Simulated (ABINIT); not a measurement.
# TiNi (Pm-3m) in ABINIT: a series of runs

The runs below take TiNi through relaxation of cell and atoms, single point, with LDA.

Program: ABINIT 10.8.3 (patched build). These are calculated values, not measurements. Logs are shortened: lines on timing, memory, paths and dates and some standing lists are left out, and cuts for length are marked. The log counts tension as positive stress, the text compression.

## Step 1: Starting point

Symmetry: Pm-3m, No. 221, cubic system. Conventional cell: a = 2.988 Å, b = 2.988 Å, c = 2.988 Å, α = 90.00°, β = 90.00°, γ = 90.00°. Around Ni (site symmetry m-3m) lie 8 Ti at 2.59 Å. Around Ti (site symmetry m-3m) lie 8 Ni at 2.59 Å.

The cell comes from a database or a generator and needn't be the stable form of this composition.

## Step 2: Relaxation of cell and atoms, LDA, collinear spin, ferromagnetic start

run.abi

```
# Pseudopotentials
pp_dirpath "./"
pseudos "Ni.upf, Ti.upf"

# Structure
acell 3*1.0
rprim
     5.6466266280     0.0000000000     0.0000000000
     0.0000000000     5.6466266280     0.0000000000
     0.0000000000     0.0000000000     5.6466266280
ntypat 2
znucl 28 22
natom 2
typat 1 2
chkprim 0
chksymtnons 0
tolsym 1.0e-6
xred
            0.0            0.0            0.0
            1/2            1/2            1/2

# Plane-wave basis
ecut 49.0
ecutsm 0.5

# k points
kptopt 1
ngkpt 7 7 7
nshiftk 1
shiftk 0.0 0.0 0.0

# Exchange and correlation
ixc 7

# Bands and occupations
nband 20
occopt 3
tsmear 0.05 eV

# Spin
nsppol 2
spinat
     0.0000000000     0.0000000000     1.0000000000
     0.0000000000     0.0000000000     1.0000000000

# SCF cycle
nstep 80
tolvrs 1.0e-12

# Output
iomode 3
prteig 0
prtebands 0
prtwf 0
prtden 0

# Relaxation
ionmov 2
optcell 2
ntime 50
tolmxf 2.0e-5
dilatmx 1.08
```

Potentials or basis: PseudoDojo NC SR LDA v0.4.1 standard.

Started as:

```
$ mpirun --bind-to none -np 4 abinit run.abi > log 2>&1
```

run.abo:

```text
.Version 10.8.3 of ABINIT
 Symmetries : space group Pm -3 m (#221); Bravais cP (primitive cubic)
================================================================================
 Values of the parameters that define the memory need of the present run
     intxc =       0    ionmov =       2      iscf =       7    lmnmax =       6
     lnmax =       6     mgfft =      40  mpssoang =       3    mqgrid =    3001
     natom =       2  nloc_mem =       1    nspden =       2   nspinor =       1
    nsppol =       2      nsym =      48    n1xccc =    2501    ntypat =       2
    occopt =       3   xclevel =       1
       mpw =        3771          nfft =       64000          nkpt =          20
================================================================================
================================================================================

--------------------------------------------------------------------------------
------------- Echo of variables that govern the present computation ------------
--------------------------------------------------------------------------------
 -outvars: echo values of preprocessed input variables --------
            acell      1.0000000000E+00  1.0000000000E+00  1.0000000000E+00 Bohr
              amu      5.86900000E+01  4.78800000E+01
          chkprim           0
      chksymtnons           0
          dilatmx      1.08000000E+00
             ecut      4.90000000E+01 Hartree
           ecutsm      5.00000000E-01 Hartree
           ionmov           2
              ixc           7
         kptrlatt        7    0    0      0    7    0      0    0    7
          kptrlen      3.95263864E+01
            natom           2
            nband          20
            ngfft          40      40      40
             nkpt          20
           nspden           2
           nsppol           2
            nstep          80
             nsym          48
            ntime          50
           ntypat           2
           occopt           3
          optcell           2
           prtden           0
        prtebands           0
           prteig           0
            prtwf           0
            rprim      5.6466266280E+00  0.0000000000E+00  0.0000000000E+00
                       0.0000000000E+00  5.6466266280E+00  0.0000000000E+00
                       0.0000000000E+00  0.0000000000E+00  5.6466266280E+00
          spgroup         221
           spinat      0.0000000000E+00  0.0000000000E+00  1.0000000000E+00
                       0.0000000000E+00  0.0000000000E+00  1.0000000000E+00
           tolmxf      2.00000000E-05
           tolsym      1.00000000E-06
           tolvrs      1.00000000E-12
           tsmear      1.83746611E-03 Hartree
            typat      1  2
           xangst      0.0000000000E+00  0.0000000000E+00  0.0000000000E+00
                       1.4940330640E+00  1.4940330640E+00  1.4940330640E+00
            xcart      0.0000000000E+00  0.0000000000E+00  0.0000000000E+00
                       2.8233133140E+00  2.8233133140E+00  2.8233133140E+00
             xred      0.0000000000E+00  0.0000000000E+00  0.0000000000E+00
                       5.0000000000E-01  5.0000000000E-01  5.0000000000E-01
            znucl       28.00000   22.00000

================================================================================

 chkinp: Checking input parameters for consistency.

================================================================================
== DATASET  1 ==================================================================

--- !DatasetInfo
iteration_state: {dtset: 1, }
dimensions: {natom: 2, nkpt: 20, mband: 20, nsppol: 2, nspinor: 1, nspden: 2, mpw: 3771, }
cutoff_energies: {ecut:  49.0, pawecutdg:  -1.0, }
electrons: {nelect:   3.00000000E+01, charge:   0.00000000E+00, occopt:   3.00000000E+00, tsmear:   1.83746611E-03, }
meta: {optdriver: 0, ionmov: 2, optcell: 2, iscf: 7, paral_kgb: 0, }
...

 Exchange-correlation functional for the present dataset will be:
  LDA: Perdew-Wang 92 LSD fit to Ceperley-Alder data - ixc=7
  J.P.Perdew and Y.Wang, PRB 45, 13244 (1992)

 Real(R)+Recip(G) space primitive vectors, cartesian coordinates (Bohr,Bohr^-1):
 R(1)=  5.6466266  0.0000000  0.0000000  G(1)=  0.1770969  0.0000000  0.0000000
 R(2)=  0.0000000  5.6466266  0.0000000  G(2)=  0.0000000  0.1770969  0.0000000
 R(3)=  0.0000000  0.0000000  5.6466266  G(3)=  0.0000000  0.0000000  0.1770969
 Unit cell volume ucvol=  1.8003926E+02 bohr^3
 Angles (23,13,12)=  9.00000000E+01  9.00000000E+01  9.00000000E+01 degrees

 getcut: wavevector=  0.0000  0.0000  0.0000  ngfft=  40  40  40
         ecut(hartree)=     57.154   => boxcut(ratio)=   2.08154

--- Pseudopotential description ------------------------------------------------
- pspini: atom type   1  psp file is ./Ni.upf
  28.00000  18.00000  201201                  znucl, zion, pspdat
12 -1012 2 -1 1340                            pspcod,pspxc,lmax,lloc,mmax
     nproj     2     2     2

- pspini: atom type   2  psp file is ./Ti.upf
  22.00000  12.00000  180309                  znucl, zion, pspdat
12 -1012 2 -1 1568                            pspcod,pspxc,lmax,lloc,mmax
     nproj     2     2     2

   1.03561327E+03                                ecore*ucvol(ha*bohr**3)
--------------------------------------------------------------------------------

================================================================================

=== [ionmov= 2] Broyden-Fletcher-Goldfarb-Shanno method (forces)
================================================================================

--- Iteration: ( 1/50) Internal Cycle: (1/1)
--------------------------------------------------------------------------------

---SELF-CONSISTENT-FIELD CONVERGENCE--------------------------------------------

--- !BeginCycle
iteration_state: {dtset: 1, itime: 1, icycle: 1, }
solver: {iscf: 7, nstep: 80, nline: 4, wfoptalg: 0, }
tolerances: {tolvrs: 1.00E-12, }
...

     iter   Etot(hartree)      deltaE(h)  residm     vres2   difmagsph maxmagsph
 ETOT  1  -226.55326664423    -2.266E+02 4.562E-01 5.017E+02 3.223E-01 3.223E-01
 ETOT  2  -225.77796118074     7.753E-01 4.227E-02 1.556E+04 2.564E-01 1.144E-01
 ETOT  3  -226.63306638200    -8.551E-01 1.219E-02 4.803E+03 1.018E-01 2.162E-01
 ETOT  4  -227.03687610307    -4.038E-01 3.225E-02 3.561E+01 2.260E-02 1.970E-01
 ETOT  5  -227.02867935298     8.197E-03 2.708E-03 1.436E+02 5.391E-02 1.431E-01
 ETOT  6  -227.00501270821     2.367E-02 2.751E-03 4.295E+02 4.464E-02 9.842E-02
 ETOT  7  -227.03463781807    -2.963E-02 6.568E-04 7.048E+01 3.784E-02 6.058E-02
 ETOT  8  -227.04029712037    -5.659E-03 6.152E-04 1.735E-02 2.344E-02 3.714E-02
 ETOT  9  -227.04023980601     5.731E-05 1.102E-04 7.959E-01 1.665E-02 2.049E-02
 ETOT 10  -227.04030802081    -6.821E-05 1.194E-04 1.446E-02 1.292E-02 7.567E-03
 ETOT 11  -227.04031003949    -2.019E-06 1.936E-05 1.322E-03 9.839E-03 2.273E-03
 ETOT 12  -227.04031018292    -1.434E-07 2.380E-05 9.686E-05 7.348E-04 1.538E-03
 ETOT 13  -227.04031021455    -3.163E-08 5.584E-06 1.164E-04 1.594E-03 5.595E-05
 ETOT 14  -227.04031022374    -9.192E-09 4.722E-06 4.511E-07 4.109E-05 1.486E-05
 ETOT 15  -227.04031022379    -4.678E-11 1.717E-06 1.344E-09 1.289E-05 1.974E-06
 ETOT 16  -227.04031022379     2.359E-12 1.244E-06 6.083E-11 8.994E-07 1.293E-06
[... 483 lines left out ...]
 Gradient of E wrt nuclear positions in reduced coordinates (gred)
  0.00000000000000E+00  0.00000000000000E+00  0.00000000000000E+00
  0.00000000000000E+00  0.00000000000000E+00  0.00000000000000E+00
 Scale of Primitive Cell (acell) [bohr]
  5.54944427740456E+00  5.54944427740456E+00  5.54944427740455E+00
 Real space primitive translations (rprimd) [bohr]
  5.54944427740456E+00  0.00000000000000E+00  0.00000000000000E+00
  0.00000000000000E+00  5.54944427740456E+00  0.00000000000000E+00
  0.00000000000000E+00  0.00000000000000E+00  5.54944427740455E+00
 Unitary Cell Volume (ucvol) [Bohr^3]=  1.70902527206070E+02
 Angles (23,13,12)= [degrees]
  9.00000000000000E+01  9.00000000000000E+01  9.00000000000000E+01
 Lengths [Bohr]
  5.54944427740456E+00  5.54944427740456E+00  5.54944427740455E+00
 Stress tensor in cartesian coordinates (strten) [Ha/bohr^3]
  8.97537683064442E-10  0.00000000000000E+00  0.00000000000000E+00
  0.00000000000000E+00  8.97537696942230E-10  0.00000000000000E+00
  0.00000000000000E+00  0.00000000000000E+00  8.97537752453381E-10
 Total energy (etotal) [Ha]= -2.27041760873740E+02

 Difference of energy with previous step (new-old):
           Absolute (Ha)=-1.45118E-09
           Relative     =-6.39171E-12

 At Broyd/MD step   5, gradients are converged :
  max grad (force/stress) = 8.9754E-08 < tolmxf= 2.0000E-05 ha/bohr (free atoms)

================================================================================

 ----iterations are completed or convergence reached----

 Mean square residual over all n,k,spin=   81.750E-16; max=  30.293E-13
 reduced coordinates (array xred) for    2 atoms
       0.000000000000      0.000000000000      0.000000000000
       0.500000000000      0.500000000000      0.500000000000
 rms dE/dt=  0.0000E+00; max dE/dt=  0.0000E+00; dE/dt below (all hartree)
    1       0.000000000000      0.000000000000      0.000000000000
    2       0.000000000000      0.000000000000      0.000000000000

 cartesian coordinates (angstrom) at end:
    1      0.00000000000000     0.00000000000000     0.00000000000000
    2      1.46831972139315     1.46831972139315     1.46831972139315

 cartesian forces (hartree/bohr) at end:
    1     -0.00000000000000    -0.00000000000000    -0.00000000000000
    2     -0.00000000000000    -0.00000000000000    -0.00000000000000
 frms,max,avg= 0.0000000E+00 0.0000000E+00   0.000E+00  0.000E+00  0.000E+00 h/b

 cartesian forces (eV/Angstrom) at end:
    1     -0.00000000000000    -0.00000000000000    -0.00000000000000
    2     -0.00000000000000    -0.00000000000000    -0.00000000000000
 frms,max,avg= 0.0000000E+00 0.0000000E+00   0.000E+00  0.000E+00  0.000E+00 e/A
 length scales=  5.549444277405  5.549444277405  5.549444277405 bohr
              =  2.936639442786  2.936639442786  2.936639442786 angstroms
 Fermi (or HOMO) energy (hartree) =   0.43669   Average Vxc (hartree)=  -0.49661
 Magnetization (Bohr magneton)=  1.06021858E-10
 Total spin up =  1.50000000E+01   Total spin down =  1.50000000E+01
 Eigenvalues (hartree) for nkpt=  20  k points, SPIN UP:
 kpt#   1, nband= 20, wtk=  0.00292, kpt=  0.0000  0.0000  0.0000 (reduced coord)
  -3.34457   -1.90416   -1.90416   -1.90416   -1.63902   -0.77181   -0.77181   -0.77181
   0.14122    0.28157    0.28157    0.35724    0.35724    0.35724    0.45336    0.45336
   0.53883    0.53883    0.53883    0.76752
      occupation numbers for kpt#   1
   1.00000    1.00000    1.00000    1.00000    1.00000    1.00000    1.00000    1.00000
   1.00000    1.00000    1.00000    1.00000    1.00000    1.00000    0.00011    0.00011
   0.00000    0.00000    0.00000    0.00000
 prteigrs : prtvol=0 or 1, do not print more k-points.

 Eigenvalues (hartree) for nkpt=  20  k points, SPIN DOWN:
 kpt#   1, nband= 20, wtk=  0.00292, kpt=  0.0000  0.0000  0.0000 (reduced coord)
  -3.34457   -1.90416   -1.90416   -1.90416   -1.63902   -0.77181   -0.77181   -0.77181
   0.14122    0.28157    0.28157    0.35724    0.35724    0.35724    0.45336    0.45336
   0.53883    0.53883    0.53883    0.76752
      occupation numbers for kpt#   1
   1.00000    1.00000    1.00000    1.00000    1.00000    1.00000    1.00000    1.00000
   1.00000    1.00000    1.00000    1.00000    1.00000    1.00000    0.00011    0.00011
   0.00000    0.00000    0.00000    0.00000
 prteigrs : prtvol=0 or 1, do not print more k-points.

--- !EnergyTerms
iteration_state     : {dtset: 1, itime: 5, icycle: 1, }
comment             : Components of total free energy in Hartree
kinetic             :  1.02157865439530E+02
hartree             :  6.28597144511577E+01
xc                  : -2.98334916259860E+01
Ewald energy        : -1.50852182286631E+02
psp_core            :  6.05967206403026E+00
local_psp           : -1.91165959597060E+02
non_local_psp       : -2.62667059193864E+01
internal            : -2.27041087474345E+02
'-kT*entropy'       : -6.73399395018880E-04
total_energy        : -2.27041760873740E+02
total_energy_eV     : -6.17812104910300E+03
band_energy         : -2.13368919695371E+01
...

 Cartesian components of stress tensor (hartree/bohr^3)
  sigma(1 1)=  8.97537683E-10  sigma(3 2)=  0.00000000E+00
  sigma(2 2)=  8.97537697E-10  sigma(3 1)=  0.00000000E+00
  sigma(3 3)=  8.97537752E-10  sigma(2 1)=  0.00000000E+00

-Cartesian components of stress tensor (GPa)         [Pressure= -2.6406E-05 GPa]
- sigma(1 1)=  2.64064703E-05  sigma(3 2)=  0.00000000E+00
- sigma(2 2)=  2.64064707E-05  sigma(3 1)=  0.00000000E+00
- sigma(3 3)=  2.64064724E-05  sigma(2 1)=  0.00000000E+00

== END DATASET(S) ==============================================================
================================================================================

 -outvars: echo values of variables after computation  --------
            acell      5.5494442774E+00  5.5494442774E+00  5.5494442774E+00 Bohr
           etotal     -2.2704176087E+02
            fcart     -0.0000000000E+00 -0.0000000000E+00 -0.0000000000E+00
                      -0.0000000000E+00 -0.0000000000E+00 -0.0000000000E+00
           strten      8.9753768306E-10  8.9753769694E-10  8.9753775245E-10
                       0.0000000000E+00  0.0000000000E+00  0.0000000000E+00
           xangst      0.0000000000E+00  0.0000000000E+00  0.0000000000E+00
                       1.4683197214E+00  1.4683197214E+00  1.4683197214E+00
             xred      0.0000000000E+00  0.0000000000E+00  0.0000000000E+00
                       5.0000000000E-01  5.0000000000E-01  5.0000000000E-01
 Calculation completed.
```

Wall time 2 min (4 MPI ranks of Intel Xeon 6975P-C (Granite Rapids), shared host); peak memory 0.36 GiB.

What came out:

```yaml
Free_energy: -6178.1210 eV
Relaxed_volume: 12.66 Å³/atom
Relaxed_cell: a = 2.937 Å, b = 2.937 Å, c = 2.937 Å, α = 90.00°, β = 90.00°, γ = 90.00°
Space_group_after_relaxing_to_0.05_Å: Pm-3m (No. 221)
Energy_gained_by_relaxing: 19.7 meV/atom
Ionic_steps: 5
Pressure_after_relaxing: 0.0 GPa
Band_gap_on_the_k_mesh: none (metal or under the smearing width)
Net_moment: 0.00 μB per cell
```

Step by step:
```tsv
step	energy change (eV)	largest force (eV/Å)	pressure (GPa)	volume (Å³)
1	0.0000	0.0000	-8.93	26.68
2	-0.0305	0.0000	-4.48	25.96
3	-0.0394	0.0000	0.34	25.28
4	-0.0395	0.0000	-0.01	25.33
5	-0.0395	0.0000	0.00	25.33
```

Final structure:
```
Ni Ti
1.0
     2.93664    0.00000    0.00000
     0.00000    2.93664    0.00000
     0.00000    0.00000    2.93664
Ni Ti
1 1
Direct
  0.00000 0.00000 0.00000
  0.50000 0.50000 0.50000
```

Caveat: small starting moments can end in a higher magnetic state in this program.

[end of part 1 of 2]
